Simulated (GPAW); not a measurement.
# In4Te3 in GPAW: further runs

The runs below take In4Te3 through single point, with revPBE, WC.

Program: GPAW 26.7.0. These are calculated values, not measurements. Logs are shortened: lines on timing, memory, paths and dates and some standing lists are left out, and cuts for length are marked. The log counts tension as positive stress, the text compression.

## 1. The cell of the first run

The cell holds a slab with vacuum, 7 atoms: a = 3.610 Å, b = 3.610 Å, c = 25.830 Å, α = 90.00°, β = 90.00°, γ = 90.00°.

## 2. Single point, revPBE (the (1 0 0) slab of InTe, cut from the database cell, not relaxed)

File run.py:

```python
import numpy as np
from ase.dft.bandgap import bandgap
from ase.io import read, write
from gpaw import GPAW, PW

atoms = read('In4Te3.xyz')
atoms.pbc = (True, True, False)

calc = GPAW(mode=PW(450),
            xc='revPBE',
            kpts={'size': (7, 7, 1), 'gamma': True},
            occupations={'name': 'fermi-dirac', 'width': 0.05},
            nbands=55,
            convergence={'density': 1e-05, 'energy': 1e-05},
            maxiter=150,
            poissonsolver={'dipolelayer': 'xy'},
            txt='gpaw.txt')
atoms.calc = calc
energy = atoms.get_potential_energy()
forces = atoms.get_forces()
calc.write('gs.gpw')
write('result.traj', atoms)
print(f'Energy: {energy:.6f} eV')
print('Forces (eV/A):')
print(forces.round(4))
print('Fermi level:', round(calc.get_fermi_level(), 4), 'eV')
print(f'Gap: {bandgap(calc)[0]:.4f} eV, direct: {bandgap(calc, direct=True)[0]:.4f} eV')

v = calc.get_electrostatic_potential().mean(axis=(0, 1))
z = np.arange(len(v)) * atoms.cell[2, 2] / len(v)
ef = calc.get_fermi_level()
np.savetxt('planar.dat', np.c_[z, v], fmt='%.4f')
below, above = np.interp([1.5, atoms.cell[2, 2] - 1.5], z, v) - ef
print(f'Work functions: bottom {below:.4f} eV, top {above:.4f} eV')
print('Dipole moment:', *calc.get_dipole_moment().round(5), 'e A')
```

File In4Te3.xyz:

```xyz
7
Lattice="3.6100000000 0.0000000000 0.0000000000 0.0000000000 3.6100000000 0.0000000000 0.0000000000 0.0000000000 25.8300000000" Properties=species:S:1:pos:R:3 pbc="T T T"
In     0.0000000000      0.0000000000      7.5000000000
Te     1.8050000000      1.8050000000      9.3050000000
In     0.0000000000      0.0000000000     11.1100000000
Te     1.8050000000      1.8050000000     12.9150000000
In     0.0000000000      0.0000000000     14.7200000000
Te     1.8050000000      1.8050000000     16.5250000000
In     0.0000000000      0.0000000000     18.3300000000
```

Potentials or basis: the program's PAW data sets (release 1.2.1) made for this functional, pw.

Launch:

```sh
$ OMP_NUM_THREADS=1 python run.py
```

gpaw.txt:

```text
__  _  _
 | _ |_)|_||  |
 |__||  | ||/\| - 26.7.0

Input parameters:
  mode=PW(ecut=450.00000000000006),
  convergence={'density': 1e-05, 'energy': 1e-05},
  kpts=MonkhorstPack(size=(7, 7, 1), gamma=True),
  maxiter=150,
  nbands=55,
  occupations=Occupations(name='fermi-dirac', width=0.05),
  poissonsolver=PoissonSolver(dipolelayer='xy'),
  xc=XC(name='revPBE')

Diagonalizing LCAO Hamiltonian
Converting LCAO to pw mode
   .--------.
  /|        |
 * |        |
 | |        |
 | |        |
 | |        |
 | |        |
 | |        |
 | |        |
 | |        |
 | |        |
 In|        |
 | |        |
 | |   Te   |
 | |        |
 | |        |
 In|        |
 | |   Te   |
 | |        |
 | |        |
 In|        |
 | |   Te   |
 | |        |
 | |        |
 | |        |
 In|        |
 | |        |
 | |        |
 | |        |
 | |        |
 | |        |
 | |        |
 | .--------.
 |/        /
 *--------*

Atoms  # Å, Bohr magnetons
|   | symbol |        x |        y |         z |    initial magnetic moments |
|---|--------|----------|----------|-----------|-----------------------------|
| 0 |     In | 0.000000 | 0.000000 |  7.500000 | ( 0.0000,  0.0000,  0.0000) |
| 1 |     Te | 1.805000 | 1.805000 |  9.305000 | ( 0.0000,  0.0000,  0.0000) |
| 2 |     In | 0.000000 | 0.000000 | 11.110000 | ( 0.0000,  0.0000,  0.0000) |
| 3 |     Te | 1.805000 | 1.805000 | 12.915000 | ( 0.0000,  0.0000,  0.0000) |
| 4 |     In | 0.000000 | 0.000000 | 14.720000 | ( 0.0000,  0.0000,  0.0000) |
| 5 |     Te | 1.805000 | 1.805000 | 16.525000 | ( 0.0000,  0.0000,  0.0000) |
| 6 |     In | 0.000000 | 0.000000 | 18.330000 | ( 0.0000,  0.0000,  0.0000) |

Unit cell  # Å
| periodic |        x |        y |         z |   lengths |    angles |
|----------|----------|----------|-----------|-----------|-----------|
|      yes | 3.610000 | 0.000000 |  0.000000 |  3.610000 | 90.000000 |
|      yes | 0.000000 | 3.610000 |  0.000000 |  3.610000 | 90.000000 |
|       no | 0.000000 | 0.000000 | 25.830000 | 25.830000 | 90.000000 |

Number of symmetries: 16
Symmetry operations  # r_c * U_cc + t_c -> r_c
|    | kind |            matrix            |
|----|------|------------------------------|
|  0 |  E   |  1, 0, 0,  0, 1, 0,  0, 0, 1 |
|  1 |  σ   |  1, 0, 0,  0, 1, 0,  0, 0,-1 |
|  2 |  σ   |  1, 0, 0,  0,-1, 0,  0, 0, 1 |
|  3 |  C2  |  1, 0, 0,  0,-1, 0,  0, 0,-1 |
|  4 |  σ   |  0, 1, 0,  1, 0, 0,  0, 0, 1 |
|  5 |  C2  |  0, 1, 0,  1, 0, 0,  0, 0,-1 |
|  6 |  C4  |  0, 1, 0, -1, 0, 0,  0, 0, 1 |
|  7 |  S4  |  0, 1, 0, -1, 0, 0,  0, 0,-1 |
|  8 |  C4  |  0,-1, 0,  1, 0, 0,  0, 0, 1 |
|  9 |  S4  |  0,-1, 0,  1, 0, 0,  0, 0,-1 |
| 10 |  σ   |  0,-1, 0, -1, 0, 0,  0, 0, 1 |
| 11 |  C2  |  0,-1, 0, -1, 0, 0,  0, 0,-1 |
| 12 |  σ   | -1, 0, 0,  0, 1, 0,  0, 0, 1 |
| 13 |  C2  | -1, 0, 0,  0, 1, 0,  0, 0,-1 |
| 14 |  C2  | -1, 0, 0,  0,-1, 0,  0, 0, 1 |
| 15 |  i   | -1, 0, 0,  0,-1, 0,  0, 0,-1 |

BZ-sampling:
  Number of BZ points: 49
  Number of IBZ points: 10

  Monkhorst-Pack size: [7, 7, 1]
  Monkhorst-Pack shift: [0, 0, 0]

K-points  # in reciprocal-cell coordinates
|   |                                coordinates |     weight |
|---|--------------------------------------------|------------|
| 0 | (  0.00000000,   0.00000000,   0.00000000) | 0.02040816 |
| 1 | (  0.14285714,   0.00000000,   0.00000000) | 0.08163265 |
| 2 | (  0.14285714,   0.14285714,   0.00000000) | 0.08163265 |
| 3 | (  0.28571429,   0.00000000,   0.00000000) | 0.08163265 |
| 4 | (  0.28571429,   0.14285714,   0.00000000) | 0.16326531 |
| 5 | (  0.28571429,   0.28571429,   0.00000000) | 0.08163265 |
| 6 | (  0.42857143,   0.00000000,   0.00000000) | 0.08163265 |
| 7 | (  0.42857143,   0.14285714,   0.00000000) | 0.16326531 |
| 8 | (  0.42857143,   0.28571429,   0.00000000) | 0.16326531 |
| 9 | (  0.42857143,   0.42857143,   0.00000000) | 0.08163265 |

Plane wave coefficients: 7324
Cutoff: 450.00000000000006 eV

Spin-components: 1 (collinear spins)
Bands:           55
Projectors:      39
Spin-degeneracy: 2
Datatype:        complex128

Parallelization:
  kpt:    1
  domain: 1
  band:   1

Density:
  Valence electrons: 70.0
  Components: 1
  Grid points: [ 18  18 128]
  Charge: 0.0  # |e|

Potential:
  Grid points: [ 18  18 128]

species:
  In:
    name:    Indium
    Z:       49.0
    valence: 13
    core:    36
    charge:  0.0  # [|e|]
    compensation charges:
      type: gauss
      rc: 0.36  # [Å]
      lmax: 2
    cutoffs:
      filter: 2.09  # [Å]
      core: 2.48  # [Å]
    projectors
    | kind |    occ | energy [eV] | rcut [Å] |
    |------|--------|-------------|----------|
    |   5s |  2.000 |      -8.129 |    1.185 |
    |   5p |  1.000 |      -2.456 |    1.244 |
    |   4d | 10.000 |     -18.611 |    1.148 |
    |    s |        |      19.083 |    1.185 |
    |    p |        |      24.755 |    1.244 |
    |    d |        |       8.601 |    1.148 |

    Using partial waves for In as LCAO basis

  Te:
    name:    Tellurium
    Z:       52.0
    valence: 6
    core:    46
    charge:  0.0  # [|e|]
    compensation charges:
      type: gauss
      rc: 0.36  # [Å]
      lmax: 2
    cutoffs:
      filter: 2.09  # [Å]
      core: 3.17  # [Å]
    projectors
    | kind |    occ | energy [eV] | rcut [Å] |
    |------|--------|-------------|----------|
    |   5s |  2.000 |     -15.027 |    1.180 |
    |   5p |  4.000 |      -5.913 |    1.196 |
    |    s |        |      12.185 |    1.180 |
    |    p |        |      21.299 |    1.196 |
    |    d |        |       0.000 |    1.238 |

    Using partial waves for Te as LCAO basis

Reference energy: -1194318.757850  # eV

eigensolver:
  PPCG
  Converge bands: occupied
  niter=2

density mixing:
  MSR1-Mixer
  Pratt-step length: 0.05
  Maximum mixing coefficient: 0.75
  Old densities: 10
  SVD Regularization: 0.005
  Good broyden scale: 1.0
  Trust region scale: 1.0
  Backstep threshold: 4.0
  History deletion threshold: 6.0
  Fourier metric: weight=20.0, sigma=0.015

occupation numbers:
  Fermi-Dirac:
    width: 0.0500  # eV

<gpaw.new.pw.poisson.DipoleLayerPWPoissonSolver object>
xc functional:
  name: revPBE with 2 nearest neighbor stencil

convergence criteria:
- Maximum integral of absolute [dens]ity change: 1e-05 electrons / valence electron
- Maximum [total energy] change in last 3 cyles: 1e-05 eV / valence electron
- Maximum integral of absolute [eigenst]ate change: 4e-08 eV^2 / valence electron
maximum number of iterations: 150

SCF iterations
|iter     | |      energy | eigst |  dens |
|---------|-|-------------|-------|-------|
|iter:   1| |  -17.616559 | -0.10 |       |
|iter:   2| |  -17.611543 | -1.85 | -1.50 |
|iter:   3| |  -18.054332 | -2.22 | -1.56 |
|iter:   4| |  -17.457924 | -2.58 | -1.50 |
|iter:   5| |  -17.463820 | -2.80 | -1.97 |
|iter:   6| |  -17.446343 | -3.40 | -2.18 |
|iter:   7| |  -17.445416 | -4.62 | -2.64 |
|iter:   8| |  -17.445455 | -5.28 | -3.22 |
|iter:   9| |  -17.445497c| -5.89 | -3.66 |
|iter:  10| |  -17.445505c| -6.57 | -4.24 |
|iter:  11| |  -17.445508c| -7.29 | -4.63 |
|iter:  12| |  -17.445508c| -7.63c| -5.24c|

Converged in 12 steps
Energy contributions relative to reference atoms: (reference = -1194318.757850)

Energy contributions:
  Kinetic:         115.779485
  Coulomb:        -102.852329
  Zero:              1.273560
  External:          0.000000
  Xc:              -31.630891
  Entropy:          -0.030666
  Spinorbit:         0.000000
  ----------------------------
  Free energy:     -17.460842
  Extrapolated:    -17.445508

dipole moment: (-48.662199, -48.662199, -0.001102)  # |e|*Ang

Fermi level: 2.482
Eigenvalues  # (at kpt = [0.000, 0.000, 0.000])
| band index |      eig [eV] | occ [0-2] |
|------------|---------------|-----------|
|          0 |       -12.328 |     2.000 |
|        ... |               |           |
|         27 |         0.817 |     2.000 |
|         28 |         0.817 |     2.000 |
|         29 |         1.154 |     2.000 |
|         30 |         1.381 |     2.000 |
|         31 |         1.381 |     2.000 |
|         32 |         2.069 |     1.999 |
[... 8 lines left out ...]
|         41 |         6.684 |     0.000 |
|         42 |         6.684 |     0.000 |
|        ... |               |           |
|         54 |        10.614 |     0.000 |

No gap
No difference between direct/indirect transitions
vacuum-level: 6.479  # V
Workfunctions: 3.997, 3.997 eV (top, bottom)

Forces  # eV/Ang
|        x |        y |        z |
|----------|----------|----------|
| -0.00000 |  0.00000 | -0.85842 |  # In   0
| -0.00000 | -0.00000 | -0.39012 |  # Te   1
|  0.00000 |  0.00000 |  0.05987 |  # In   2
|  0.00000 |  0.00000 |  0.00000 |  # Te   3
|  0.00000 |  0.00000 | -0.05987 |  # In   4
|  0.00000 | -0.00000 |  0.39012 |  # Te   5
|  0.00000 | -0.00000 |  0.85842 |  # In   6

# Writing to gs.gpw (mode='')
```

Run time: 73 s. Hardware: 1 thread of Arm Neoverse V2, shared host; peak memory 0.29 GiB.

What came out:

| Item | Value |
| --- | --- |
| Free energy | -17.4608 eV |
| Largest force | 0.858 eV/Å |
| Band gap on the k mesh | none (metal or under the smearing width) |
| Dipole across the slab | 0.00 e·Å |
| Work function of the upper face | 4.00 eV |
| Work function of the lower face | 4.00 eV |

Forces on the atoms (eV/Å):
```
In   0.000  0.000 -0.858
Te   0.000  0.000 -0.390
In   0.000  0.000  0.060
Te   0.000  0.000  0.000
In   0.000  0.000 -0.060
Te   0.000  0.000  0.390
In   0.000  0.000  0.858
```

## 3. Single point, WC (the (1 0 0) slab of InTe, cut from the database cell, not relaxed)

Changes to run.py since step 2:

```diff
@@ -3,3 +3,5 @@
 from ase.io import read, write
-from gpaw import GPAW, PW
+from gpaw import GPAW, PW, setup_paths
+
+setup_paths.insert(0, '.')
 
@@ -9,3 +11,3 @@
 calc = GPAW(mode=PW(450),
-            xc='revPBE',
+            xc='WC',
             kpts={'size': (7, 7, 1), 'gamma': True},
```

In4Te3.xyz is that of step 2.

Potentials or basis: PAW data sets generated in the run's folder for this functional, pw.

Launch:

```sh
$ gpaw-setup -f WC In Te
$ OMP_NUM_THREADS=1 python run.py
```

gpaw.txt:

```text
__  _  _
 | _ |_)|_||  |
 |__||  | ||/\| - 26.7.0

Input parameters:
  mode=PW(ecut=450.00000000000006),
  convergence={'density': 1e-05, 'energy': 1e-05},
  kpts=MonkhorstPack(size=(7, 7, 1), gamma=True),
  maxiter=150,
  nbands=55,
  occupations=Occupations(name='fermi-dirac', width=0.05),
  poissonsolver=PoissonSolver(dipolelayer='xy'),
  xc=XC(name='WC')

Diagonalizing LCAO Hamiltonian
Converting LCAO to pw mode
   .--------.
  /|        |
 * |        |
 | |        |
 | |        |
 | |        |
 | |        |
 | |        |
 | |        |
 | |        |
 | |        |
 In|        |
 | |        |
 | |   Te   |
 | |        |
 | |        |
 In|        |
 | |   Te   |
 | |        |
 | |        |
 In|        |
 | |   Te   |
 | |        |
 | |        |
 | |        |
 In|        |
 | |        |
 | |        |
 | |        |
 | |        |
 | |        |
 | |        |
 | .--------.
 |/        /
 *--------*

Atoms  # Å, Bohr magnetons
|   | symbol |        x |        y |         z |    initial magnetic moments |
|---|--------|----------|----------|-----------|-----------------------------|
| 0 |     In | 0.000000 | 0.000000 |  7.500000 | ( 0.0000,  0.0000,  0.0000) |
| 1 |     Te | 1.805000 | 1.805000 |  9.305000 | ( 0.0000,  0.0000,  0.0000) |
| 2 |     In | 0.000000 | 0.000000 | 11.110000 | ( 0.0000,  0.0000,  0.0000) |
| 3 |     Te | 1.805000 | 1.805000 | 12.915000 | ( 0.0000,  0.0000,  0.0000) |
| 4 |     In | 0.000000 | 0.000000 | 14.720000 | ( 0.0000,  0.0000,  0.0000) |
| 5 |     Te | 1.805000 | 1.805000 | 16.525000 | ( 0.0000,  0.0000,  0.0000) |
| 6 |     In | 0.000000 | 0.000000 | 18.330000 | ( 0.0000,  0.0000,  0.0000) |

Unit cell  # Å
| periodic |        x |        y |         z |   lengths |    angles |
|----------|----------|----------|-----------|-----------|-----------|
|      yes | 3.610000 | 0.000000 |  0.000000 |  3.610000 | 90.000000 |
|      yes | 0.000000 | 3.610000 |  0.000000 |  3.610000 | 90.000000 |
|       no | 0.000000 | 0.000000 | 25.830000 | 25.830000 | 90.000000 |

Number of symmetries: 16
Symmetry operations  # r_c * U_cc + t_c -> r_c
|    | kind |            matrix            |
|----|------|------------------------------|
|  0 |  E   |  1, 0, 0,  0, 1, 0,  0, 0, 1 |
|  1 |  σ   |  1, 0, 0,  0, 1, 0,  0, 0,-1 |
[... 78 lines left out ...]
    |   4d | 10.000 |     -18.576 |    1.148 |
    |    s |        |      18.948 |    1.185 |
    |    p |        |      24.708 |    1.244 |
    |    d |        |       8.635 |    1.148 |

    Using partial waves for In as LCAO basis

  Te:
    name:    Tellurium
    Z:       52.0
    valence: 6
    core:    46
    charge:  0.0  # [|e|]
    compensation charges:
      type: gauss
      rc: 0.36  # [Å]
      lmax: 2
    cutoffs:
      filter: 2.09  # [Å]
      core: 3.17  # [Å]
    projectors
    | kind |    occ | energy [eV] | rcut [Å] |
    |------|--------|-------------|----------|
    |   5s |  2.000 |     -15.141 |    1.180 |
    |   5p |  4.000 |      -5.970 |    1.196 |
    |    s |        |      12.070 |    1.180 |
    |    p |        |      21.241 |    1.196 |
    |    d |        |       0.000 |    1.238 |

    Using partial waves for Te as LCAO basis

Reference energy: -1194130.673884  # eV

eigensolver:
  PPCG
  Converge bands: occupied
  niter=2

density mixing:
  MSR1-Mixer
  Pratt-step length: 0.05
  Maximum mixing coefficient: 0.75
  Old densities: 10
  SVD Regularization: 0.005
  Good broyden scale: 1.0
  Trust region scale: 1.0
  Backstep threshold: 4.0
  History deletion threshold: 6.0
  Fourier metric: weight=20.0, sigma=0.015

occupation numbers:
  Fermi-Dirac:
    width: 0.0500  # eV

<gpaw.new.pw.poisson.DipoleLayerPWPoissonSolver object>
xc functional:
  name: WC with 2 nearest neighbor stencil

convergence criteria:
- Maximum integral of absolute [dens]ity change: 1e-05 electrons / valence electron
- Maximum [total energy] change in last 3 cyles: 1e-05 eV / valence electron
- Maximum integral of absolute [eigenst]ate change: 4e-08 eV^2 / valence electron
maximum number of iterations: 150

SCF iterations
|iter     | |      energy | eigst |  dens |
|---------|-|-------------|-------|-------|
|iter:   1| |  -22.773841 | -0.09 |       |
|iter:   2| |  -22.778832 | -1.84 | -1.53 |
|iter:   3| |  -23.279526 | -2.20 | -1.59 |
|iter:   4| |  -22.634873 | -2.52 | -1.49 |
|iter:   5| |  -22.632942 | -2.83 | -1.95 |
|iter:   6| |  -22.606605 | -3.32 | -2.10 |
|iter:   7| |  -22.605523 | -4.63 | -2.63 |
|iter:   8| |  -22.605508 | -5.34 | -3.27 |
|iter:   9| |  -22.605537c| -5.98 | -3.71 |
|iter:  10| |  -22.605537c| -6.67 | -4.22 |
|iter:  11| |  -22.605538c| -7.34 | -4.76 |
|iter:  12| |  -22.605539c| -7.60c| -5.10c|

Converged in 12 steps
Energy contributions relative to reference atoms: (reference = -1194130.673884)

Energy contributions:
  Kinetic:         100.750956
  Coulomb:         -89.711757
  Zero:              1.177281
  External:          0.000000
  Xc:              -34.804951
  Entropy:          -0.034135
  Spinorbit:         0.000000
  ----------------------------
  Free energy:     -22.622607
  Extrapolated:    -22.605539

dipole moment: (-48.911862, -48.911862, -0.001114)  # |e|*Ang

Fermi level: 2.244
Eigenvalues  # (at kpt = [0.000, 0.000, 0.000])
| band index |      eig [eV] | occ [0-2] |
|------------|---------------|-----------|
|          0 |       -12.422 |     2.000 |
|        ... |               |           |
|         27 |         0.605 |     2.000 |
|         28 |         0.605 |     2.000 |
|         29 |         0.931 |     2.000 |
|         30 |         1.174 |     2.000 |
|         31 |         1.174 |     2.000 |
|         32 |         1.807 |     2.000 |
[... 8 lines left out ...]
|         41 |         6.435 |     0.000 |
|         42 |         6.435 |     0.000 |
|        ... |               |           |
|         54 |        10.317 |     0.000 |

No gap
No difference between direct/indirect transitions
vacuum-level: 6.430  # V
Workfunctions: 4.186, 4.186 eV (top, bottom)

Forces  # eV/Ang
|        x |       y |        z |
|----------|---------|----------|
| -0.00000 | 0.00000 | -0.50215 |  # In   0
|  0.00000 | 0.00000 | -0.37082 |  # Te   1
|  0.00000 | 0.00000 |  0.05236 |  # In   2
| -0.00000 | 0.00000 |  0.00000 |  # Te   3
|  0.00000 | 0.00000 | -0.05236 |  # In   4
|  0.00000 | 0.00000 |  0.37082 |  # Te   5
| -0.00000 | 0.00000 |  0.50215 |  # In   6

# Writing to gs.gpw (mode='')
```

planar.dat:

```text
0.0000 6.4304
0.1009 6.4304
0.2018 6.4304
0.3027 6.4304
0.4036 6.4304
0.5045 6.4304
[... 248 lines left out ...]
25.6282 6.4304
25.7291 6.4304
```

Run time: 77 s. Hardware: 1 thread of Arm Neoverse V2, shared host; peak memory 0.29 GiB.

What came out:

```yaml
Free_energy: -22.6226 eV
Largest_force: 0.502 eV/Å
Band_gap_on_the_k_mesh: none (metal or under the smearing width)
Dipole_across_the_slab: 0.00 e·Å
Work_function_of_the_upper_face: 4.19 eV
Work_function_of_the_lower_face: 4.19 eV
```

Forces on the atoms (eV/Å):
```
In   0.000  0.000 -0.502
Te   0.000  0.000 -0.371
In   0.000  0.000  0.052
Te   0.000  0.000  0.000
In   0.000  0.000 -0.052
Te   0.000  0.000  0.371
In   0.000  0.000  0.502
```

The run has no spin-orbit coupling, so splittings on Te are missing.
